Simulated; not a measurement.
YSb, 2 atoms in the cell. The structure is cubic, space group Fm-3m (No. 225). The conventional cell has a = 6.190 Å, b = 6.190 Å, c = 6.190 Å, α = 90.00°, β = 90.00°, γ = 90.00°. Around Sb (site symmetry m-3m) lie 6 Y at 3.10 Å. Y (site symmetry m-3m) has 6 Sb at 3.10 Å as nearest neighbours. 

- Program: an electronic-structure code
- Task: relaxation of cell and atoms
- Functional: PBE
- Potentials or basis: all-electron LAPW, scalar-relativistic
- Basis error allowed: 0.001 eV/atom
- k mesh: 8 × 8 × 8
- Occupations: fermi-dirac, width 0.05 eV
- Spin: no spin polarisation

Potentials or basis: all-electron LAPW, scalar-relativistic.

Command:

```console
$ dft run input.yaml --threads 1 --pin off --max-ram 3072MiB --backend cpu --events-out ev --progress --plain --runs-dir out
```

Hardware: 1 thread of Arm Neoverse V2, with other jobs on the host.

Problem. How long does it take, and how much memory?

Solution. Run time: 16 s on 1 thread of Arm Neoverse V2, on a shared host, peak memory 0.32 GiB. Counts: scf iterations 17, plane waves 339, k points 29, bands 30, ion steps 4.
